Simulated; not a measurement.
**Band table of ZrCu**

```
Zr Cu
1.0
     3.24219    0.00000    0.00000
     0.00000    4.13822    0.00000
    -1.51036    0.00000    5.29850
Zr Cu
2 2
Direct
  0.35260 0.75000 0.19368
  0.64740 0.25000 0.80632
  0.05922 0.75000 0.63770
  0.94078 0.25000 0.36230
```

Atom numbers follow the list: Zr1, Zr2, Cu3, Cu4.

Structure from Materials Project entry mp-1067210 (possibly hypothetical), not relaxed further.

All numbers below come from DFT, r2SCAN, all-electron LAPW, scalar-relativistic.

Sampling and basis: a Γ-centred 13×10×8 k mesh, Fermi–Dirac smearing of 0.03 eV, basis error target 0.5 meV/atom, no spin polarisation.

Path points, in fractions of the reciprocal vectors: Γ (0.000, 0.000, 0.000), Z (0.000, 0.500, 0.000), D (0.000, 0.500, 0.500), B (0.000, 0.000, 0.500), A (-0.500, 0.000, 0.500), E (-0.500, 0.500, 0.500), C2 (-0.500, 0.500, 0.000). Levels in eV from the Fermi level; bands 35 to 57, counted from the lowest band of the run. The gap is zero.

```
# k(1/Å) point b35 b36 b37 b38 b39 b40 b41 b42 b43 b44 b45 b46 b47 b48 b49 b50 b51 b52 b53 b54 b55 b56 b57
0.000 Γ -7.60 -4.49 -4.14 -4.14 -4.05 -3.67 -3.29 -3.17 -3.08 -3.05 -3.02 -2.98 -0.95 -0.68 -0.16 0.75 2.27 2.55 2.63 2.89 3.41 3.75 4.17
0.095 - -7.56 -4.48 -4.26 -4.13 -3.91 -3.66 -3.31 -3.24 -3.05 -3.05 -2.99 -2.95 -0.91 -0.72 -0.18 0.72 2.19 2.39 2.54 3.14 3.38 3.77 4.15
0.190 - -7.42 -4.46 -4.39 -4.10 -3.75 -3.64 -3.39 -3.36 -3.06 -3.00 -2.91 -2.89 -0.88 -0.81 -0.22 0.66 2.02 2.09 2.49 3.33 3.47 3.79 4.10
0.285 - -7.20 -4.50 -4.42 -4.05 -3.64 -3.62 -3.57 -3.41 -3.07 -2.95 -2.90 -2.70 -1.16 -0.67 -0.25 0.55 1.81 1.89 2.39 3.29 3.76 3.77 4.06
0.380 - -6.91 -4.58 -4.39 -3.99 -3.74 -3.58 -3.57 -3.44 -3.07 -2.92 -2.91 -2.43 -1.55 -0.51 -0.25 0.40 1.61 1.82 2.25 3.30 3.63 4.02 4.05
0.474 - -6.54 -4.65 -4.38 -3.99 -3.84 -3.56 -3.55 -3.47 -3.07 -2.94 -2.89 -2.25 -1.82 -0.38 -0.22 0.21 1.48 1.84 2.07 3.27 3.49 4.08 4.20
0.569 - -6.13 -4.74 -4.38 -4.11 -3.80 -3.57 -3.52 -3.48 -3.05 -2.96 -2.90 -2.53 -1.55 -0.34 -0.16 0.04 1.43 1.88 1.93 3.00 3.60 4.15 4.30
0.664 - -5.69 -4.94 -4.38 -4.24 -3.73 -3.60 -3.51 -3.49 -3.02 -2.97 -2.94 -2.80 -1.17 -0.50 -0.10 -0.03 1.46 1.70 2.09 2.66 3.82 4.22 4.32
0.759 Z -5.28 -5.28 -4.33 -4.33 -3.66 -3.66 -3.50 -3.50 -2.98 -2.98 -2.93 -2.93 -0.81 -0.81 -0.05 -0.05 1.55 1.55 2.34 2.34 4.12 4.12 4.29
0.833 - -5.26 -5.26 -4.32 -4.32 -3.67 -3.67 -3.50 -3.50 -2.98 -2.98 -2.94 -2.94 -0.87 -0.87 -0.01 -0.01 1.57 1.57 2.35 2.35 4.09 4.09 4.27
0.907 - -5.22 -5.22 -4.30 -4.30 -3.67 -3.67 -3.51 -3.51 -2.99 -2.99 -2.96 -2.96 -1.03 -1.03 0.09 0.09 1.63 1.63 2.35 2.35 4.00 4.00 4.21
0.982 - -5.15 -5.15 -4.26 -4.26 -3.67 -3.67 -3.52 -3.52 -3.02 -3.02 -2.97 -2.97 -1.23 -1.23 0.20 0.20 1.72 1.72 2.34 2.34 3.89 3.89 4.11
1.056 - -5.06 -5.06 -4.21 -4.21 -3.68 -3.68 -3.53 -3.53 -3.07 -3.07 -2.98 -2.98 -1.45 -1.45 0.31 0.31 1.83 1.83 2.33 2.33 3.78 3.78 3.99
1.130 - -4.97 -4.97 -4.15 -4.15 -3.68 -3.68 -3.55 -3.55 -3.15 -3.15 -2.98 -2.98 -1.65 -1.65 0.40 0.40 1.96 1.96 2.30 2.30 3.69 3.69 3.86
1.204 - -4.89 -4.89 -4.08 -4.08 -3.68 -3.68 -3.56 -3.56 -3.24 -3.24 -2.98 -2.98 -1.81 -1.81 0.47 0.47 2.09 2.09 2.26 2.26 3.61 3.61 3.74
1.278 - -4.83 -4.83 -4.01 -4.01 -3.67 -3.67 -3.56 -3.56 -3.33 -3.33 -2.98 -2.98 -1.91 -1.91 0.52 0.52 2.18 2.18 2.24 2.24 3.54 3.54 3.68
1.352 D -4.81 -4.81 -3.98 -3.98 -3.66 -3.66 -3.57 -3.57 -3.37 -3.37 -2.98 -2.98 -1.95 -1.95 0.53 0.53 2.21 2.21 2.24 2.24 3.50 3.50 3.66
1.447 - -5.12 -4.58 -4.07 -3.86 -3.78 -3.58 -3.56 -3.55 -3.46 -3.27 -3.03 -2.93 -2.13 -1.73 0.34 0.72 2.01 2.21 2.32 2.38 3.31 3.55 3.77
1.542 - -5.44 -4.54 -4.04 -3.91 -3.72 -3.58 -3.57 -3.56 -3.49 -3.18 -3.09 -2.90 -2.17 -1.55 0.13 0.88 1.77 2.24 2.48 2.51 3.11 3.73 3.95
1.637 - -5.74 -4.65 -4.02 -3.96 -3.66 -3.59 -3.57 -3.56 -3.53 -3.12 -3.10 -2.89 -1.98 -1.43 -0.08 1.02 1.52 2.32 2.58 2.64 2.99 4.02 4.19
1.732 - -6.00 -4.83 -4.12 -3.96 -3.72 -3.60 -3.56 -3.53 -3.46 -3.13 -3.04 -2.90 -1.63 -1.35 -0.28 1.12 1.28 2.45 2.57 2.65 3.12 4.14 4.70
1.827 - -6.21 -5.01 -4.21 -4.01 -3.79 -3.64 -3.53 -3.48 -3.33 -3.12 -2.99 -2.94 -1.31 -1.18 -0.44 1.07 1.15 2.48 2.57 2.60 3.43 4.17 5.31
1.921 - -6.37 -5.16 -4.28 -4.07 -3.85 -3.67 -3.49 -3.44 -3.22 -3.11 -2.98 -2.96 -1.29 -0.71 -0.56 0.90 1.09 2.40 2.48 2.75 3.77 4.15 5.92
2.016 - -6.47 -5.26 -4.32 -4.10 -3.89 -3.70 -3.46 -3.40 -3.13 -3.10 -3.02 -2.97 -1.29 -0.62 -0.28 0.79 0.93 2.33 2.42 2.87 4.05 4.10 6.40
2.111 B -6.50 -5.29 -4.34 -4.11 -3.90 -3.71 -3.45 -3.38 -3.11 -3.08 -3.04 -2.98 -1.30 -0.64 -0.07 0.75 0.80 2.30 2.40 2.92 4.08 4.16 6.59
2.185 - -6.59 -5.20 -4.33 -4.13 -3.91 -3.71 -3.44 -3.37 -3.10 -3.07 -3.04 -2.98 -1.29 -0.64 -0.07 0.78 0.81 2.30 2.43 2.92 4.02 4.16 6.37
2.259 - -6.78 -4.99 -4.32 -4.16 -3.92 -3.70 -3.43 -3.37 -3.10 -3.06 -3.05 -2.98 -1.27 -0.65 -0.08 0.82 0.89 2.30 2.51 2.92 3.86 4.16 5.93
2.334 - -6.99 -4.75 -4.31 -4.21 -3.95 -3.70 -3.39 -3.35 -3.09 -3.05 -3.05 -2.98 -1.23 -0.65 -0.10 0.82 1.06 2.31 2.65 2.91 3.64 4.16 5.43
2.408 - -7.20 -4.53 -4.34 -4.21 -3.98 -3.69 -3.35 -3.33 -3.08 -3.06 -3.03 -2.98 -1.17 -0.66 -0.12 0.81 1.29 2.32 2.86 2.91 3.39 4.15 4.93
2.482 - -7.37 -4.40 -4.35 -4.19 -4.00 -3.68 -3.32 -3.28 -3.07 -3.07 -3.03 -2.98 -1.10 -0.66 -0.13 0.79 1.56 2.34 2.90 3.10 3.17 4.14 4.44
2.556 - -7.50 -4.45 -4.24 -4.16 -4.03 -3.67 -3.30 -3.22 -3.07 -3.06 -3.02 -2.98 -1.03 -0.67 -0.15 0.77 1.86 2.39 2.89 2.93 3.41 3.94 4.18
2.630 - -7.57 -4.48 -4.17 -4.14 -4.04 -3.67 -3.30 -3.18 -3.08 -3.05 -3.02 -2.98 -0.97 -0.67 -0.16 0.75 2.14 2.47 2.75 2.89 3.58 3.65 4.17
2.704 Γ -7.60 -4.49 -4.14 -4.14 -4.05 -3.67 -3.29 -3.17 -3.08 -3.05 -3.02 -2.98 -0.95 -0.68 -0.16 0.75 2.27 2.55 2.63 2.89 3.41 3.75 4.17
2.832 - -7.52 -4.46 -4.13 -4.11 -4.06 -3.67 -3.32 -3.17 -3.09 -3.06 -2.98 -2.98 -0.97 -0.64 -0.10 0.75 1.92 2.46 2.58 2.67 3.67 3.76 4.58
2.959 - -7.29 -4.37 -4.09 -4.08 -4.02 -3.67 -3.41 -3.18 -3.14 -3.07 -2.98 -2.89 -1.03 -0.55 0.06 0.78 1.26 2.12 2.27 2.76 3.75 3.97 5.43
3.086 - -6.92 -4.27 -4.11 -4.04 -3.88 -3.67 -3.53 -3.20 -3.19 -3.06 -3.00 -2.75 -1.12 -0.41 0.23 0.66 0.88 1.71 2.09 2.89 3.66 4.14 6.34
3.214 - -6.44 -4.20 -4.13 -4.01 -3.74 -3.69 -3.66 -3.28 -3.16 -3.02 -3.01 -2.57 -1.20 -0.29 -0.10 0.64 0.99 1.47 2.00 2.99 3.59 4.20 6.34
3.341 - -5.92 -4.20 -4.14 -3.99 -3.77 -3.72 -3.64 -3.36 -3.07 -3.03 -2.95 -2.35 -1.25 -0.57 -0.27 0.64 0.99 1.60 1.92 2.90 3.87 4.11 5.90
3.469 - -5.45 -4.23 -4.12 -3.96 -3.84 -3.77 -3.54 -3.43 -3.05 -3.00 -2.85 -2.17 -1.23 -0.92 -0.35 0.52 0.88 1.63 2.02 2.85 3.89 4.41 5.71
3.596 - -5.15 -4.27 -4.09 -3.97 -3.82 -3.81 -3.47 -3.33 -3.07 -2.97 -2.75 -2.20 -1.19 -1.14 -0.31 0.41 0.69 1.22 2.53 2.91 3.55 4.92 5.83
3.724 A -5.06 -4.29 -4.08 -3.99 -3.84 -3.79 -3.48 -3.15 -3.07 -2.96 -2.65 -2.36 -1.22 -1.19 -0.13 0.38 0.48 1.05 2.94 2.94 3.20 5.13 5.96
3.818 - -5.06 -4.27 -4.10 -3.99 -3.84 -3.75 -3.46 -3.24 -3.00 -2.96 -2.63 -2.37 -1.31 -1.18 -0.03 0.23 0.54 0.96 2.92 3.00 3.34 5.11 5.94
3.913 - -5.05 -4.23 -4.14 -3.99 -3.83 -3.65 -3.40 -3.32 -2.96 -2.96 -2.54 -2.37 -1.49 -1.15 0.01 0.17 0.54 0.77 2.87 3.19 3.69 5.04 5.91
4.008 - -5.03 -4.18 -4.17 -3.99 -3.84 -3.53 -3.36 -3.34 -2.99 -2.94 -2.43 -2.36 -1.58 -1.14 -0.18 0.24 0.46 0.61 2.82 3.43 4.16 4.90 5.83
4.103 - -5.00 -4.20 -4.10 -4.00 -3.88 -3.41 -3.35 -3.30 -3.05 -2.90 -2.38 -2.34 -1.47 -1.18 -0.27 0.08 0.35 0.58 2.80 3.67 4.67 4.70 5.69
4.198 - -4.94 -4.20 -4.13 -3.98 -3.89 -3.32 -3.32 -3.31 -3.07 -2.84 -2.39 -2.31 -1.26 -1.20 -0.25 -0.14 0.25 0.51 2.85 3.82 4.48 5.14 5.54
4.293 - -4.85 -4.26 -4.19 -4.01 -3.81 -3.38 -3.30 -3.26 -3.01 -2.78 -2.41 -2.31 -1.27 -0.88 -0.38 -0.22 0.21 0.37 2.96 3.74 4.40 5.11 5.80
4.388 - -4.73 -4.42 -4.16 -4.06 -3.70 -3.47 -3.28 -3.24 -2.91 -2.77 -2.42 -2.35 -1.14 -0.68 -0.53 -0.26 0.22 0.27 3.10 3.50 4.47 4.85 6.23
4.483 E -4.58 -4.58 -4.11 -4.11 -3.58 -3.58 -3.25 -3.25 -2.82 -2.82 -2.40 -2.40 -0.91 -0.91 -0.37 -0.37 0.23 0.23 3.27 3.27 4.62 4.62 6.58
4.610 - -4.60 -4.60 -4.09 -4.09 -3.58 -3.58 -3.24 -3.24 -2.84 -2.84 -2.49 -2.49 -0.95 -0.95 -0.29 -0.29 0.28 0.28 3.26 3.26 4.47 4.47 6.62
4.738 - -4.64 -4.64 -4.02 -4.02 -3.60 -3.60 -3.22 -3.22 -2.92 -2.92 -2.67 -2.67 -1.03 -1.03 -0.09 -0.09 0.35 0.35 3.20 3.20 4.14 4.14 6.60
4.865 - -4.72 -4.72 -3.96 -3.96 -3.65 -3.65 -3.22 -3.22 -3.08 -3.08 -2.76 -2.76 -1.05 -1.05 0.07 0.07 0.43 0.43 3.08 3.08 3.84 3.84 6.41
4.992 - -4.83 -4.83 -3.96 -3.96 -3.68 -3.68 -3.36 -3.36 -3.09 -3.09 -2.81 -2.81 -0.99 -0.99 0.01 0.01 0.66 0.66 2.91 2.91 3.68 3.68 6.05
5.120 - -4.97 -4.97 -4.07 -4.07 -3.66 -3.66 -3.48 -3.48 -3.06 -3.06 -2.84 -2.84 -0.87 -0.87 -0.13 -0.13 0.97 0.97 2.72 2.72 3.64 3.64 5.59
5.247 - -5.12 -5.12 -4.20 -4.20 -3.65 -3.65 -3.52 -3.52 -3.02 -3.02 -2.88 -2.88 -0.80 -0.80 -0.17 -0.17 1.25 1.25 2.54 2.54 3.72 3.72 5.08
5.375 - -5.24 -5.24 -4.29 -4.29 -3.66 -3.66 -3.51 -3.51 -2.99 -2.99 -2.91 -2.91 -0.80 -0.80 -0.10 -0.10 1.47 1.47 2.40 2.40 3.90 3.90 4.61
5.502 Z -5.28 -5.28 -4.33 -4.33 -3.66 -3.66 -3.50 -3.50 -2.98 -2.98 -2.93 -2.93 -0.81 -0.81 -0.05 -0.05 1.55 1.55 2.34 2.34 4.12 4.12 4.29
5.628 - -5.24 -5.24 -4.29 -4.29 -3.66 -3.66 -3.51 -3.51 -2.99 -2.99 -2.91 -2.91 -0.78 -0.78 -0.11 -0.11 1.46 1.46 2.40 2.40 3.89 3.89 4.64
5.754 - -5.13 -5.13 -4.20 -4.20 -3.64 -3.64 -3.52 -3.52 -3.02 -3.02 -2.88 -2.88 -0.74 -0.74 -0.21 -0.21 1.23 1.23 2.54 2.54 3.70 3.70 5.13
5.880 - -4.97 -4.97 -4.07 -4.07 -3.65 -3.65 -3.49 -3.49 -3.05 -3.05 -2.84 -2.84 -0.78 -0.78 -0.20 -0.20 0.92 0.92 2.72 2.72 3.64 3.64 5.66
6.006 - -4.82 -4.82 -3.96 -3.96 -3.68 -3.68 -3.37 -3.37 -3.09 -3.09 -2.80 -2.80 -0.91 -0.91 -0.06 -0.06 0.61 0.61 2.91 2.91 3.68 3.68 6.16
6.132 - -4.70 -4.70 -3.94 -3.94 -3.66 -3.66 -3.23 -3.23 -3.08 -3.08 -2.77 -2.77 -1.02 -1.02 0.03 0.03 0.36 0.36 3.11 3.11 3.84 3.84 6.56
6.258 - -4.62 -4.62 -4.00 -4.00 -3.60 -3.60 -3.22 -3.22 -2.93 -2.93 -2.69 -2.69 -1.06 -1.06 -0.13 -0.13 0.33 0.33 3.25 3.25 4.14 4.14 6.77
6.384 - -4.57 -4.57 -4.07 -4.07 -3.57 -3.57 -3.24 -3.24 -2.86 -2.86 -2.51 -2.51 -1.06 -1.06 -0.34 -0.34 0.32 0.32 3.32 3.32 4.49 4.49 6.75
6.510 C2 -4.55 -4.55 -4.09 -4.09 -3.56 -3.56 -3.25 -3.25 -2.84 -2.84 -2.41 -2.41 -1.06 -1.06 -0.43 -0.43 0.31 0.31 3.33 3.33 4.65 4.65 6.71
```

Run time: the run behind this (4 atoms in its input) took 12 min on one thread (processor not recorded). Launch command: `dft run input.yaml --threads 1 --pin off --max-ram 4096MiB --backend cpu --events-out ev --progress --plain --runs-dir out`. The program was a development build.
